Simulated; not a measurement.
**Fixed-spin-moment curve of HfCo (Pm-3m)**

Geometry: a structure as deposited in COD; nothing is relaxed.

Settings: PBE, 9×9×9 k mesh, Fermi–Dirac smearing of 0.05 eV. PAW means the program on its default frozen-core files; LAPW is all-electron LAPW. Site moments are integrated in spheres about the atoms, whose radii differ between the methods.

Input of the first run:

```yaml
crystal:
  lattice:
    - [3.164, 0.0, 0.0]
    - [0.0, 3.164, 0.0]
    - [0.0, 0.0, 3.164]
  atoms:
    - { symbol: Hf, position: [0.5, 0.5, 0.5] }
    - { symbol: Co, position: [0.0, 0.0, 0.0], spin: 2.0 }
magnetization:
  spin_polarized: true
kpoints:
  mp_grid: { grid: [9, 9, 9] }
scf:
  occupations: { method: fermi_dirac, width: 0.05 }
  lower_state_search: "off"
hamiltonian:
  xc: pbe
  pseudopotentials: { kind: paw }
output:
  forces: true
  stress: true
  eigenvalues: true
  populations: true
  dos: { projected: true, de: 0.1, e_range: [-8, 5] }
  write_density: true
  write_potential: true
  elf: true
  volumetric_format: npy
```

Command: `dft run input.yaml --threads 1 --pin off --max-ram 3072MiB --backend cpu --events-out ev --progress --plain --runs-dir out`

The input for «total moment held at 0.61 μB» by PAW differs from it in these lines, output keys apart:

```diff
-    - { symbol: Co, position: [0.0, 0.0, 0.0], spin: 2.0 }
+    - { symbol: Co, position: [0.0, 0.0, 0.0], spin: 0.61 }
+  initial_magnetization: 0.61
+  spin_locking: { lock_magnetization: hard }
```

The input for «total moment held at 1 μB» by LAPW differs from it in these lines, output keys apart:

```diff
-    - { symbol: Co, position: [0.0, 0.0, 0.0], spin: 2.0 }
+    - { symbol: Co, position: [0.0, 0.0, 0.0], spin: 1.0 }
+  initial_magnetization: 1.0
+  spin_locking: { lock_magnetization: hard }
-  pseudopotentials: { kind: paw }
+  pseudopotentials: { kind: all_electron, lapw: { basis_error: 0.0005 } }
```

Each run fixes M = N↑ − N↓ with two Fermi levels; the holding field B = (E_F↑ − E_F↓)/2μB is the slope of the free energy against M over μB. Energies count from each method's free run. The held moment starts on the atoms that carry the free run's moments.

Question: Does the cell keep a net moment when the moments are free, and how does its energy change with a held moment?

Answer: The free run ends with M = 0.91 μB per cell. 
```json
{"M (μB/cell)": "0.00", "ΔF PAW (meV/cell)": "+30.6", "ΔF LAPW (meV/cell)": "+37.2", "B, PAW (T)": "–", "largest site moment, PAW (μB)": "0.00", "pressure, PAW (GPa)": "-1.7"}
{"M (μB/cell)": "0.30", "ΔF PAW (meV/cell)": "+17.3", "ΔF LAPW (meV/cell)": "+22.9", "B, PAW (T)": "-525", "largest site moment, PAW (μB)": "0.42", "pressure, PAW (GPa)": "-1.5"}
{"M (μB/cell)": "0.61", "ΔF PAW (meV/cell)": "+10.9", "ΔF LAPW (meV/cell)": "+14.2", "B, PAW (T)": "-565", "largest site moment, PAW (μB)": "0.76", "pressure, PAW (GPa)": "-0.6"}
{"M (μB/cell)": "0.82", "ΔF PAW (meV/cell)": "+2.5", "ΔF LAPW (meV/cell)": "+3.5", "B, PAW (T)": "-684", "largest site moment, PAW (μB)": "0.97", "pressure, PAW (GPa)": "0.3"}
{"M (μB/cell)": "1.00", "ΔF PAW (meV/cell)": "+3.8", "ΔF LAPW (meV/cell)": "+3.4", "B, PAW (T)": "+1479", "largest site moment, PAW (μB)": "1.10", "pressure, PAW (GPa)": "1.0"}
{"M (μB/cell)": "1.14", "ΔF PAW (meV/cell)": "+25.3", "ΔF LAPW (meV/cell)": "–", "B, PAW (T)": "+3699", "largest site moment, PAW (μB)": "1.17", "pressure, PAW (GPa)": "1.3"}
{"M (μB/cell)": "1.37", "ΔF PAW (meV/cell)": "+114.2", "ΔF LAPW (meV/cell)": "–", "B, PAW (T)": "+8560", "largest site moment, PAW (μB)": "1.25", "pressure, PAW (GPa)": "1.6"}
```

Against an unpolarised PAW run, spin polarisation gains 15.3 meV per atom; the pressure goes from -1.7 to 0.7 GPa, the usual magnetovolume effect: the magnetic state wants the larger volume.

Question: Check μB·B = dF/dM between M = 1.14 and 1.37 μB with the PAW numbers.

Answer: ΔF/ΔM = +88.9 meV / 0.23 = +386.7 meV per μB, which is +6681 T with μB = 0.05788 meV/T. The mean of the two holding fields is +6129 T. The slope equals the mean of B over the step, so the two agree where B(M) is nearly straight between its ends, and here they lie within a tenth of each other.

Separate runs put a uniform field on the spins (g = 2):

```
field (T)  M PAW (μB/cell)  M LAPW (μB/cell)
      500            0.940             0.945
     1000            0.971             0.975
```

The rows needn't lie on one branch: at M = 0 the run is unmagnetised, so slopes across such rows needn't follow B.

The runs typed with the search for lower states off end where their start leads. Spin–orbit coupling is left out although heavy atoms are present. These are results for the start and cell typed. The real compound can order otherwise, in a larger cell, or not at all, since semilocal functionals at zero temperature often overstate magnetism.

Timing: 19 timed runs behind this (inputs of 2 atoms) needed 1.9 to 50 s of wall time each (median 7 s), on one thread of Arm Neoverse V2. The hosts were shared with other jobs. The program was a development build.
